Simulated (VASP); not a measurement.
# FeNi (Tetrataenite) (P4/mmm) in VASP: a series of runs

The runs below take FeNi (Tetrataenite) through single point, with PBE.

Everything below comes from runs of VASP 6.6.1. Logs are shortened: lines on timing, memory, paths and dates and some standing lists are left out, and cuts for length are marked.

## 1. Starting point

The structure is tetragonal, space group P4/mmm (No. 123). Conventional cell: a = 2.533 Å, b = 2.533 Å, c = 3.582 Å, α = 90.00°, β = 90.00°, γ = 90.00°. Ni (site symmetry 4/mmm) is surrounded by 8 Fe at 2.53 Å and 4 Ni at 2.53 Å. Fe (site symmetry 4/mmm) has 8 Ni at 2.53 Å and 4 Fe at 2.53 Å as nearest neighbours.

## 2. Single point, PBE, collinear spin, ferromagnetic start

INCAR

```
SYSTEM = FeNi
PREC = Accurate
ENCUT = 280
EDIFF = 1E-6
ISMEAR = 0
SIGMA = 0.15
LREAL = .False.
LASPH = .True.
NELM = 100
ALGO = Normal
ISIF = 2
LWAVE = .False.
LCHARG = .False.
ISPIN = 2
MAGMOM = 1 3
LORBIT = 11
LMAXMIX = 4
GGA = PE
NBANDS = 20
ADDGRID = .False.
```

KPOINTS

```
Automatic mesh
0
Gamma
  5 5 3
  0 0 0
```

POSCAR

```
FeNi
1.0
    2.5330000000      0.0000000000      0.0000000000
    0.0000000000      2.5330000000      0.0000000000
    0.0000000000      0.0000000000      3.5820000000
Ni Fe
1 1
Direct
    0.5000000000      0.5000000000      0.5000000000
    0.0000000000      0.0000000000      0.0000000000
```

Potentials or basis: VASP PAW PBE potentials, release 64 (Ni, Fe).

Started as:

```sh
$ cat potpaw_PBE.64/Ni/POTCAR potpaw_PBE.64/Fe/POTCAR > POTCAR
$ mpirun -np 1 vasp_std > vasp.out
```

OUTCAR:

```text
SYSTEM = FeNi
   PREC = Accurate
   ENCUT = 280
   EDIFF = 1E-6
   ISMEAR = 0
   LREAL = .False.
   LASPH = .True.
   NELM = 100
   ISIF = 2
   ISPIN = 2
   LORBIT = 11
   GGA = PE

 Found     12 irreducible k-points:

 Following reciprocal coordinates:
            Coordinates               Weight
  0.000000  0.000000  0.000000      1.000000
  0.200000  0.000000  0.000000      4.000000
  0.400000  0.000000  0.000000      4.000000
  0.200000  0.200000  0.000000      4.000000
  0.400000  0.200000  0.000000      8.000000
  0.400000  0.400000  0.000000      4.000000
   k-points           NKPTS =     12   k-points in BZ     NKDIM =     12   number of bands    NBANDS=     20
   number of dos      NEDOS =    301   number of ions     NIONS =      2
   total plane-waves  NPLWV =   3920
   dimension x,y,z NGX =    14 NGY =   14 NGZ =   20
   dimension x,y,z NGXF=    28 NGYF=   28 NGZF=   40
   ions per type =               1   1
   NGX,Y,Z   is equivalent  to a cutoff of   9.19,  9.19,  9.28 a.u.
   NGXF,Y,Z  is equivalent  to a cutoff of  18.38, 18.38, 18.56 a.u.
 SYSTEM =  FeNi
   PREC   = accura    normal or accurate (medium, high low for compatibility)
   ISTART =      0    job   : 0-new  1-cont  2-samecut
   ICHARG =      2    charge: 1-file 2-atom 10-const
   ISPIN  =      2    spin polarized calculation?
   LNONCOLLINEAR =      F non collinear calculations
   LSORBIT =      F    spin-orbit coupling
   LASPH  =      T    aspherical Exc in radial PAW
   ENCUT  =  280.0 eV  20.58 Ry    4.54 a.u.   3.46  3.46  4.89*2*pi/ulx,y,z
   NELM   =    100;   NELMIN=  2; NELMDL= -5     # of ELM steps
   EDIFF  = 0.1E-05   stopping-criterion for ELM
[... 12 lines left out ...]
   EMIN   =  10.00;   EMAX   =-10.00  energy-range for DOS
   EFERMI =   0.00;   METHOD = LEGACY
   ISMEAR =     0;   SIGMA  =   0.15  broadening in eV -4-tet -1-fermi 0-gaus
   EFERMI_NEDOS =   21; number of points for ismear=-14 and -15
   IALGO  =     38    algorithm
[... 12 lines left out ...]
   LRPA    =     F    only Hartree local field effects (RPA)
 spin polarized calculation
 Gauss-broadening in eV      SIGMA  =   0.15
  energy-cutoff  :      280.00
  volume of cell :       22.98
 maximum number of plane-waves:       258
 NGX is ok and might be reduce to    14
   NGX =  7   NGY =  7   NGZ =  9

 number of electron      17.9999994 magnetization       3.3066887

 Free energy of the ion-electron system (eV)
  ---------------------------------------------------
  ext. energy  EPLUGINS =         0.00000000
  ---------------------------------------------------
  free energy    TOTEN  =       -13.85256631 eV

  energy without entropy =      -13.84091270  energy(sigma->0) =      -13.84673951

 E-fermi :   7.4704     XC(G=0): -12.9857

 val. band max:        7.2884938894   @ k =   0.2000   0.2000   0.0000
 cond. band min:       7.5645232216   @ k =   0.4000   0.2000   0.3333
 fundamental gap:      0.2760293322
 Fermi energy:         7.4703764752

 spin component 1

 k-point     1 :       0.0000    0.0000    0.0000
  band No.  band energies     occupation
      1      -1.3497      1.00000
      2       2.3678      1.00000
      3       3.0491      1.00000
      4       4.8404      1.00000
      5       4.8404      1.00000
      6       4.8788      1.00000
      7       5.7888      1.00000
      8       5.9292      1.00000
      9       6.6773      1.00000
     10       6.8863      1.00000
     11       6.8863      1.00000
     12       9.7492      0.00000
     13      16.4472      0.00000
     14      21.6815      0.00000
     15      21.6815      0.00000
     16      26.5822      0.00000
     17      30.0186      0.00000
     18      30.0277      0.00000
     19      33.8877      0.00000
     20      33.9318      0.00000

 k-point     2 :       0.2000    0.0000    0.0000
  band No.  band energies     occupation
      1      -0.3613      1.00000
      2       2.8497      1.00000
      3       3.3920      1.00000
      4       4.5515      1.00000
      5       5.0530      1.00000
      6       5.0598      1.00000
      7       5.5888      1.00000
      8       5.7133      1.00000
      9       5.9012      1.00000
     10       6.2899      1.00000
     11       6.7139      1.00000
     12      12.0672      0.00000
     13      15.9674      0.00000
     14      17.0871      0.00000
     15      23.1826      0.00000
     16      26.9560      0.00000
     17      27.9627      0.00000
     18      28.0860      0.00000
     19      32.9477      0.00000
     20      35.2347      0.00000

 k-point     3 :       0.4000    0.0000    0.0000
  band No.  band energies     occupation
      1       2.0741      1.00000
      2       3.6636      1.00000
      3       3.8418      1.00000
      4       4.0586      1.00000
      5       4.5467      1.00000
      6       4.7757      1.00000
      7       5.3761      1.00000
      8       5.5975      1.00000
      9       5.7331      1.00000
     10       6.2393      1.00000
     11       7.0400      0.99998
     12      10.3315      0.00000
     13      16.2164      0.00000
     14      18.3802      0.00000
     15      21.2748      0.00000
     16      22.1781      0.00000
     17      27.0612      0.00000
     18      29.1065      0.00000
     19      31.7555      0.00000
     20      32.4282      0.00000

 k-point     4 :       0.2000    0.2000    0.0000
  band No.  band energies     occupation
      1       0.5416      1.00000
      2       3.1543      1.00000
      3       3.8137      1.00000
      4       4.1703      1.00000
      5       4.6970      1.00000
      6       5.3351      1.00000
      7       5.4399      1.00000
      8       5.4505      1.00000
      9       5.9752      1.00000
     10       6.0855      1.00000
     11       6.8876      1.00000
     12      13.5414      0.00000
     13      16.4783      0.00000
     14      16.9311      0.00000
     15      18.6013      0.00000
     16      27.6243      0.00000
     17      27.7036      0.00000
     18      28.0286      0.00000
     19      28.7881      0.00000
     20      33.9728      0.00000

 k-point     5 :       0.4000    0.2000    0.0000
  band No.  band energies     occupation
      1       2.4465      1.00000
      2       3.3664      1.00000
      3       3.6654      1.00000
      4       3.9010      1.00000
      5       4.4597      1.00000
      6       4.9052      1.00000
      7       5.9323      1.00000
      8       6.0354      1.00000
      9       6.0698      1.00000
     10       6.6225      1.00000
     11       7.0577      0.99995
     12      10.9858      0.00000
     13      17.1078      0.00000
     14      18.7297      0.00000
     15      20.7219      0.00000
     16      21.9326      0.00000
     17      22.5067      0.00000
     18      25.0277      0.00000
     19      30.4092      0.00000
     20      33.6233      0.00000

 k-point     6 :       0.4000    0.4000    0.0000
  band No.  band energies     occupation
      1       2.4052      1.00000
      2       2.8120      1.00000
      3       3.1788      1.00000
      4       3.2042      1.00000
      5       5.9848      1.00000
      6       6.3383      1.00000
      7       6.4784      1.00000
      8       6.6288      1.00000
      9       6.7110      1.00000
     10       6.8861      1.00000
     11       7.8024      0.00087
     12      11.1005      0.00000
     13      16.5513      0.00000
     14      19.2731      0.00000
     15      19.5374      0.00000
     16      20.3786      0.00000
     17      22.4701      0.00000
     18      22.5127      0.00000
     19      26.7050      0.00000
     20      29.1976      0.00000

 [... further k-points ...]

 spin component 2

 k-point     1 :       0.0000    0.0000    0.0000
  band No.  band energies     occupation
      1      -1.2732      1.00000
      2       3.5520      1.00000
      3       4.2502      1.00000
      4       6.0851      1.00000
      5       6.0851      1.00000
      6       6.5601      1.00000
      7       6.9436      1.00000
      8       7.7794      0.00179
      9       9.0096      0.00000
     10       9.0097      0.00000
     11       9.4631      0.00000
     12       9.8234      0.00000
     13      17.4610      0.00000
     14      21.8861      0.00000
     15      21.8861      0.00000
     16      27.0285      0.00000
     17      29.7291      0.00000
     18      30.5218      0.00000
     19      34.1671      0.00000
     20      34.1684      0.00000

 k-point     2 :       0.2000    0.0000    0.0000
  band No.  band energies     occupation
      1      -0.2777      1.00000
      2       4.0751      1.00000
      3       4.5400      1.00000
      4       5.6858      1.00000
      5       6.2605      1.00000
      6       6.6865      1.00000
      7       6.7798      1.00000
      8       7.1836      0.99657
      9       7.9058      0.00002
     10       8.8809      0.00000
     11       8.9964      0.00000
     12      12.7040      0.00000
     13      16.5965      0.00000
     14      17.8441      0.00000
     15      23.4647      0.00000
     16      27.2020      0.00000
     17      28.1632      0.00000
     18      28.5208      0.00000
     19      33.0085      0.00000
     20      35.4540      0.00000

 k-point     3 :       0.4000    0.0000    0.0000
  band No.  band energies     occupation
      1       2.2877      1.00000
      2       4.5447      1.00000
      3       5.0637      1.00000
      4       5.0802      1.00000
      5       6.1098      1.00000
      6       6.2945      1.00000
      7       6.5991      1.00000
      8       6.6221      1.00000
      9       8.3424      0.00000
     10       8.6214      0.00000
     11       8.6495      0.00000
     12      11.6481      0.00000
     13      16.8523      0.00000
     14      18.9289      0.00000
     15      21.8004      0.00000
     16      22.6639      0.00000
     17      27.4327      0.00000
     18      29.2778      0.00000
     19      31.8183      0.00000
     20      32.8063      0.00000

 k-point     4 :       0.2000    0.2000    0.0000
  band No.  band energies     occupation
      1       0.6509      1.00000
      2       4.3734      1.00000
      3       4.9478      1.00000
      4       5.4085      1.00000
      5       5.6613      1.00000
      6       6.3782      1.00000
      7       7.2208      0.99069
      8       7.2885      0.95681
      9       8.0218      0.00000
     10       8.5689      0.00000
     11       8.8881      0.00000
     12      14.1723      0.00000
     13      16.9687      0.00000
     14      17.7588      0.00000
     15      19.1078      0.00000
     16      28.0403      0.00000
     17      28.1372      0.00000
     18      28.1874      0.00000
     19      28.8399      0.00000
     20      34.1467      0.00000

 k-point     5 :       0.4000    0.2000    0.0000
  band No.  band energies     occupation
      1       2.8621      1.00000
      2       4.4281      1.00000
      3       4.7978      1.00000
      4       5.1043      1.00000
      5       5.4751      1.00000
      6       6.2593      1.00000
      7       7.6121      0.09072
      8       7.6232      0.07486
      9       8.1558      0.00000
     10       8.6947      0.00000
     11       8.9171      0.00000
     12      12.0670      0.00000
     13      17.6767      0.00000
     14      19.2491      0.00000
     15      21.2226      0.00000
     16      22.4083      0.00000
     17      22.9379      0.00000
     18      25.4177      0.00000
     19      30.6359      0.00000
     20      33.9503      0.00000

 k-point     6 :       0.4000    0.4000    0.0000
  band No.  band energies     occupation
      1       3.4369      1.00000
      2       3.8353      1.00000
      3       4.3597      1.00000
      4       4.3607      1.00000
      5       6.9960      1.00000
      6       7.6564      0.03973
      7       8.4340      0.00000
      8       8.4630      0.00000
      9       8.7772      0.00000
     10       8.7842      0.00000
     11       9.0620      0.00000
     12      11.6826      0.00000
     13      17.4741      0.00000
     14      19.8504      0.00000
     15      19.9348      0.00000
     16      20.7236      0.00000
     17      22.8092      0.00000
     18      22.8565      0.00000
     19      27.1589      0.00000
     20      29.5672      0.00000

 [... further k-points ...]
[... 5 lines left out ...]
  --------------------------------------------------------------------------------------
  -------------------------------------------------------------------------------------
  Total       -0.6001548     -0.6001548     -0.5627351      0.0000000      0.0000000     -0.0000000
  in kB      -41.8386746    -41.8386746    -39.2300305      0.0000000      0.0000000     -0.0000000
  external PRESSURE =     -40.9691265 kB  Pullay stress =       0.0000000 kB

 VOLUME and BASIS-vectors are now :
 -----------------------------------------------------------------------------
  energy-cutoff  :      280.00
  volume of cell :       22.98
      direct lattice vectors                 reciprocal lattice vectors
     2.533000000  0.000000000  0.000000000     0.394788788  0.000000000  0.000000000
     0.000000000  2.533000000  0.000000000     0.000000000  0.394788788  0.000000000
     0.000000000  0.000000000  3.582000000     0.000000000  0.000000000  0.279173646

 POSITION                                       TOTAL-FORCE (eV/Angst)
 -----------------------------------------------------------------------------------
      1.26650      1.26650      1.79100         0.000000      0.000000      0.000000
      0.00000      0.00000      0.00000         0.000000      0.000000      0.000000
 -----------------------------------------------------------------------------------
    total drift:                                0.000000     -0.000000     -0.000000

  FREE ENERGIE OF THE ION-ELECTRON SYSTEM (eV)
  ---------------------------------------------------
  free  energy   TOTEN  =       -13.8525663135 eV

  energy  without entropy=      -13.8409126973  energy(sigma->0) =      -13.84673951

 total charge

# of ion       s       p       d       tot
------------------------------------------
    1        0.507   0.508   8.307   9.322
    2        0.465   0.485   6.174   7.124
--------------------------------------------------
tot          0.972   0.993  14.481  16.446

 magnetization (x)

# of ion       s       p       d       tot
------------------------------------------
    1       -0.027  -0.066   0.737   0.644
    2       -0.000  -0.024   2.708   2.684
--------------------------------------------------
tot         -0.027  -0.090   3.445   3.327
```

Run time: 5.2 s. Hardware: 1 thread of Intel Xeon 6975P-C (Granite Rapids), shared host; peak memory 0.11 GiB.

These settings aren't checked as converged: the numbers below hold their error.

Results:

| Item | Value |
| --- | --- |
| Free energy | -13.8526 eV |
| Band gap on the k mesh | none (metal or under the smearing width) |
| Net moment | 3.31 μB per cell |
| Site moments | Ni +0.64; Fe +2.68 μB |
| Valence electrons inside the program's atomic spheres | Ni 9.32; Fe 7.12 |

Caveat: the k mesh is coarse (spacing up to 0.58 Å⁻¹), so the values aren't converged; the cutoff is under 1.25 times the usual one of these potentials, so pressure, stress and relaxed cells hold a basis-set (Pulay) error.

## 3. Single point, PBE, collinear spin, ferromagnetic start

INCAR is that of step 2.

KPOINTS is that of step 2.

POSCAR

```
FeNi
1.0
    2.5330000000      0.0000000000      0.0000000000
    0.0000000000      2.5330000000      0.0000000000
    0.0000000000      0.0000000000      3.5820000000
Ni Fe
1 1
Direct
    0.5339710000      0.5117440000      0.5320560000
   -0.0338950000     -0.0032900000      0.0206200000
```

Potentials or basis: VASP PAW PBE potentials, release 64 (Ni, Fe).

Started as:

```sh
$ cat potpaw_PBE.64/Ni/POTCAR potpaw_PBE.64/Fe/POTCAR > POTCAR
$ mpirun -np 1 vasp_std > vasp.out
```

It took 9.7 s on 1 thread of Intel Xeon 6975P-C (Granite Rapids), shared host; peak memory 0.12 GiB.

The run converged, but some of its settings lie outside the range that counts as converged, so its numbers aren't taken as properties of the crystal.

What came out:

```
Free energy                                           : -13.7817 eV
Largest force                                         : 0.810 eV/Å
Band gap on the k mesh                                : none (metal or under the smearing width)
Net moment                                            : 3.31 μB per cell
Site moments                                          : Ni +0.65; Fe +2.68 μB
Valence electrons inside the program's atomic spheres : Ni 9.33; Fe 7.14
```

Caveat: the k mesh is coarse (spacing up to 0.58 Å⁻¹), so the values aren't converged; the cutoff is under 1.25 times the usual one of these potentials, so pressure, stress and relaxed cells hold a basis-set (Pulay) error.

## 4. Single point, PBE, collinear spin, ferromagnetic start

INCAR: that of step 3 with these lines changed.

```diff
@@ -2,3 +2,3 @@
 PREC = Accurate
-ENCUT = 280
+ENCUT = 220
 EDIFF = 1E-6
```

KPOINTS

```
Automatic mesh
0
Gamma
  6 6 4
  0 0 0
```

POSCAR

```
FeNi
1.0
    2.5330000000      0.0000000000      0.0000000000
    0.0000000000      2.5330000000      0.0000000000
    0.0000000000      0.0000000000      3.5820000000
Ni Fe
1 1
Direct
    0.5000000000      0.5000000000      0.5000000000
    0.0000000000      0.0000000000      0.0000000000
```

Started as:

```sh
$ cat potpaw_PBE.64/Ni/POTCAR potpaw_PBE.64/Fe/POTCAR > POTCAR
$ mpirun -np 1 vasp_std > vasp.out
```

It took 6.9 s on 1 thread of Intel Xeon 6975P-C (Granite Rapids), shared host; peak memory 0.11 GiB.

The run converged, but a check on its numbers failed (symmetry, net force, bounds or a known fault of this set-up), so they aren't taken as properties of the crystal.

Caveat: the k mesh is coarse (spacing up to 0.44 Å⁻¹), so the values aren't converged; the cutoff lies under the usual one of these potentials, so the numbers hold a large basis-set error; the pressure on the cell as given is tens of GPa.

## 5. For comparison

An earlier run on the cell as given: functional PBE; potentials or basis VASP PAW PBE potentials, release 64 (Ni, Fe); cutoff 520 eV; k mesh 10 × 10 × 8; occupations fermi-dirac, width 0.05 eV; collinear spin, ferromagnetic start; starting moments [1.0, 3.0] μB.

- Pressure: -2.6 GPa
- Band gap on the k mesh: none (metal or under the smearing width)
- Net moment: 3.31 μB per cell
- Site moments: Ni +0.64; Fe +2.69 μB
- Valence electrons inside the program's atomic spheres: Ni 9.32; Fe 7.12
